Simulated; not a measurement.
**CuAu₃ (Pm-3m): electronic heat capacity and spin susceptibility from the density of states**

Level of theory: DFT PBE, scalar-relativistic, plane waves, PAW.

Settings: cutoff 420 eV, Γ-centred mesh 10×10×10 on the computed 4-atom cell, Gaussian smearing of 0.10 eV; no spin polarisation.

Relaxed cell: Pm-3m, a = 4.048 Å, b = 4.048 Å, c = 4.048 Å, α = 90.00°, β = 90.00°, γ = 90.00°, 4 atoms in the primitive cell. Whether it is the stable form of this composition wasn't checked.

The density of states at the Fermi level is 1.025 states/eV in the cell of 4 atoms (1 formula unit; both spins, tetrahedra on a 15×15×15 mesh).

Problem. What Sommerfeld coefficient and Pauli susceptibility does this give?

Solution. Per formula unit N(E_F) = 1.025 states/eV. γ = (π²/3) k_B² N(E_F) N_A = 2.357 mJ/(mol K²) per state/eV, so γ = 2.4 mJ/(mol K²), a mole of formula units. χ_P = μ_B² N(E_F) N_A = 3.23×10⁻⁵ emu/mol per state/eV gives 3.3×10⁻⁵ emu/mol. This is the bare band result: a measured γ of the same phase is as a rule larger by a factor 1 + λ from phonons and spin fluctuations, the spin part of χ is larger by the Stoner factor, and a measured χ also holds orbital and core terms. N(E_F) at one energy is sensitive to the mesh where the density of states has sharp peaks.

Spin-orbit coupling is left out, which matters for the bands of heavy elements.

Run time: the PBE single point behind this (4 atoms in its input) took 42 s of wall time on one thread (processor not recorded). The program was a development build.
